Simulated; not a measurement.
# Two-dimensional strain map in CdAu

These are results of DFT r2SCAN, scalar-relativistic, plane waves, PAW, not measurements. The runs took a 500 eV cutoff, a Γ-centred 14×14×14 mesh and Gaussian smearing (0.15 eV). Spin–orbit coupling is left out, which can shift energies with elements as heavy as these. No spin polarisation. Energies are free energies at this smearing, counted from the undisturbed cell; pressure is positive in compression.

Zero of the scan (as given, not relaxed at this level; it stands at 1.2 GPa):

```xyz
2
Lattice="3.3400 0.0000 0.0000 0.0000 3.3400 0.0000 0.0000 0.0000 3.3400" Properties=species:S:1:pos:R:3 pbc="T T T"
Cd    1.6700    1.6700    1.6700
Au    0.0000    0.0000    0.0000
```

The cell is strained by p along both x and y and by q along z, fractional coordinates fixed. Points are written (p, q).

Energy above the undisturbed cell in meV/atom (a dash: not computed):

```csv
p \ q,-0.030,-0.015,0.000,0.015,0.030
-0.030,?,?,33.9,19.9,9.2
0.000,9.9,–,0.0,–,1.0
0.030,0.7,–,12.2,–,33.0
```

Q: Fill in the withheld energies.

A: (-0.030, -0.030): 72.8; (-0.030, -0.015): 51.3.

Time and hardware: 11 of the runs behind this (r2SCAN single point; inputs of 2 atoms) took 11 to 39 s of wall time each (median 30 s), on one thread of Arm Neoverse V1. Launch command: `dft run input.yaml --threads 1 --pin off --max-ram 2560MiB --backend cpu --events-out ev --progress --plain --runs-dir out`. The hosts were shared, and the program was a development build.
